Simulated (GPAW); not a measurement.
# TaS2: relaxation of cell and atoms with WC

TaS2:

```
Ta S
1.0
     3.35000    0.00000    0.00000
    -1.67500    2.90119    0.00000
     0.00000    0.00000    5.86000
Ta S
1 2
Direct
  0.00000 0.00000 0.00000
  0.66667 0.33333 0.75000
  0.33333 0.66667 0.25000
```

```json
{"Program": "GPAW 26.7.0", "Task": "relaxation of cell and atoms", "Functional": "WC", "Potentials or basis": "PAW data sets generated in the run's folder for this functional", "Cutoff": "600 eV", "Basis": "pw", "k mesh": "7 × 7 × 4", "Occupations": "fermi-dirac, width 0.05 eV", "Spin": "no spin polarisation", "Target pressure": "10 GPa", "Maxiter": "150", "Optimizer": "BFGS", "Fmax": "0.05 eV/Å", "Max steps": "40", "Convergence": "density=1e-06 energy=1e-06 eigenstates=1e-10"}
```

- Relaxed volume: 16.24 Å³/atom
- Relaxed cell: a = 3.226 Å, b = 3.226 Å, c = 5.404 Å, α = 90.00°, β = 90.00°, γ = 120.00°
- Space group after relaxing (to 0.05 Å): P-3m1 (No. 164)
- Energy change on relaxing (the enthalpy is what falls): +36.2 meV/atom
- Ionic steps: 10
- Pressure after relaxing: 10.0 GPa
- Largest force after relaxing: 0.005 eV/Å
- Band gap on the k mesh: none (metal or under the smearing width)

Forces in eV/Å, atoms in the order of the input:
```
Ta   0.000  0.000  0.000
S    0.000  0.000 -0.005
S    0.000  0.000  0.005
```

Step by step:
| step | energy change (eV) | largest force (eV/Å) | pressure (GPa) | volume (Å³) |
| --- | --- | --- | --- | --- |
| 1 | 0.0000 | 1.0345 | 5.05 | 56.95 |
| 2 | -0.0166 | 0.9277 | 4.89 | 56.48 |
| 3 | 0.1499 | 0.6048 | 6.58 | 49.66 |
| 4 | 0.0556 | 0.0996 | 7.26 | 50.65 |
| 5 | 0.0636 | 0.0825 | 8.71 | 50.31 |
| 6 | 0.1202 | 0.3745 | 12.34 | 49.05 |
| 7 | 0.1379 | 0.3820 | 13.06 | 48.61 |
| 8 | 0.1489 | 0.2107 | 12.58 | 48.15 |
| 9 | 0.1247 | 0.0713 | 10.96 | 48.46 |
| 10 | 0.1085 | 0.0054 | 10.03 | 48.71 |

Final structure:
```xyz
3
Lattice="3.2260 0.0000 0.0000 -1.6130 2.7938 0.0000 0.0000 0.0000 5.4040" Properties=species:S:1:pos:R:3 pbc="T T T"
Ta    0.0000    0.0000    0.0000
S     1.6130    0.9313    3.8416
S     0.0000    1.8625    1.5624
```

Levels at points of the mesh, in eV from the Fermi level:
| k point | band 10 | band 11 | band 12 | band 13 | band 14 | band 15 |
| --- | --- | --- | --- | --- | --- | --- |
| (0.00, 0.00, 0.00) | -0.36 | -0.34 | -0.27 | -0.27 | 0.32 | 0.32 |
| (0.00, 0.00, 0.50) | -3.60 | -0.83 | -0.83 | 0.22 | 0.22 | 1.31 |

Run time: 3.4 min on 1 thread of Arm Neoverse V2 (shared host), peak memory 0.31 GiB.

Caveat: the real-space grid changes only in steps as the cell moves; this functional lacks dispersion, which binds the layers, so the pressure and a relaxed spacing across them are unreliable. Spin-orbit coupling is left out, which matters for the levels of Ta.
